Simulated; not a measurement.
# Does relaxation matter for the field gradients of HPbBrO?

Start: an entry of the Crystallography Open Database (COD), atoms as given.

Space group Pnma (No. 62); a = 7.3905, b = 4.0880, c = 10.0209 Å.

```
site  Wyckoff  site symmetry       x       y       z
   H       4c            .m.  0.2985  0.2500  0.3863
  Pb       4c            .m.  0.1941  0.2500  0.0832
  Br       4c            .m.  0.0536  0.7500  0.3200
   O       4c            .m.  0.3790  0.2500  0.4617
```

One atom of each set is listed.

Level of theory: DFT, PBE, plane waves and PAW, scalar-relativistic, 420 eV cutoff, Γ-centred 3×6×3 k-points, Fermi–Dirac smearing 0.02 eV.

The largest force at the start is 0.71 eV/Å. Relaxing the ions at fixed cell moves them by 0.038 Å at most (atom 1, H) and 0.030 Å rms. End positions:

H (0.2940, 0.2500, 0.3845)
Pb (0.1973, 0.2500, 0.0861)
Br (0.0541, 0.7500, 0.3212)
O (0.3763, 0.2500, 0.4606)

| site | moved (Å) | first shell before | first shell after | V_zz before (10²¹ V/m²) | η before |
| --- | --- | --- | --- | --- | --- |
| H | 0.038 | 1 O at 0.96 Å | 1 O at 0.98 Å | 4.54 | 0.01 |
| Pb | 0.037 | 3 O at 2.37–2.44 Å, 5 Br at 3.23–3.49 Å; also 2 Pb at 3.90 Å | 3 O at 2.42–2.46 Å, 5 Br at 3.23–3.46 Å | 15.23 | 0.75 |
| Br | 0.012 | 5 Pb at 3.23–3.49 Å | 5 Pb at 3.23–3.46 Å | 4.16 | 0.28 |
| O | 0.023 | 1 H at 0.96 Å | 1 H at 0.98 Å | 9.84 | 0.04 |

Task: What are V_zz and η after the relaxation?

Result: 

| site | V_zz after | η after | change of V_zz |
| --- | --- | --- | --- |
| H | 4.14 | 0.01 | -0.40 |
| Pb | 13.58 | 0.59 | -1.65 |
| Br | 4.03 | 0.43 | -0.13 |
| O | 10.05 | 0.05 | +0.21 |

The largest change of V_zz is on Pb, from 15.23 to 13.58. In per cent, |V_zz| changes by -9 on H, -11 on Pb, -3 on Br, +2 on O (all sites that start above 0.5). Where |V_zz| stays above 0.1, η moves most on Pb, from 0.75 to 0.59.

Spin–orbit coupling is left out, which by the program's warning shifts gradients at and beside heavy atoms such as Pb by some per cent, and by up to a factor of two.

Of two timed runs behind this (inputs of 16 atoms), the shorter needed 16 s of wall time and the longer 50 s, on one thread of Intel Xeon Platinum 8559C (Emerald Rapids). Launch command: `dft run input.yaml --threads 1 --pin off --max-ram 3072MiB --backend cpu --events-out ev --progress --plain --runs-dir out`. The hosts were shared, so the times are rough. The program was a development build.
